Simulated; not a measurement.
NbN: stiffness from a series of strains

```
CELL_PARAMETERS angstrom
0.00000 2.19450 2.19450
2.19450 0.00000 2.19450
2.19450 2.19450 0.00000
ATOMIC_POSITIONS crystal
Nb 0.50000 0.50000 0.50000
N 0.00000 0.00000 0.00000
```

Atom numbers follow the list: Nb1, N2.

The cell is COD entry 1538667, as deposited and not checked against the literature; nothing was relaxed.

Method: DFT, PBEsol, all-electron LAPW, scalar-relativistic.

The runs use a Γ-centred 14×14×14 k mesh, Fermi–Dirac smearing of 0.08 eV, basis error target 1 meV/atom, no spin polarisation.

The strain is applied along the Cartesian axes of the cell as listed (the other components stay zero). Fractional coordinates are held (clamped ions).

σ is the change of stress from the unstrained cell, whose pressure is -1.93 GPa (positive in compression); in σ tension is positive, so slopes are stress–strain coefficients at that pressure. In a metal the k mesh adds noise.

Only quantities that a quadratic follows smoothly over the whole series are listed; rougher ones are left out.

```tsv
εzz	σzz (GPa)	σxx (GPa)
-0.0200	-15.49	-3.02
0.0000	0.00	0.00
0.0100	6.36	1.45
0.0200	11.99	2.82
```

**Question.** Fit the series and read off the stiffness at zero strain.

**Answer.** Least-squares fits y = p0 + p1 x + p2 x² to the rows give σzz (GPa): p1 = 686, p2 = -4300; σxx (GPa): p1 = 146, p2 = -260. So C11 = 686 GPa and C12 = 146 GPa, which gives B = (C11 + 2 C12)/3 = 326 GPa.

**Question.** One run, at εzz = -0.0100, is withheld. Predict its row.

**Answer.** The fits give -7.33, -1.48; the run gave -7.19, -1.52.

Timing: 5 timed runs behind this (inputs of 2 atoms) took 14 to 42 s of wall time each (median 37 s), on one thread of Intel Xeon 6975P-C (Granite Rapids) or Intel Xeon Platinum 8488C (Sapphire Rapids). Launch command: `dft run input.yaml --threads 1 --pin off --max-ram 3072MiB --backend cpu --events-out ev --progress --plain --runs-dir out`. The hosts were shared with other jobs. The program was a development build.
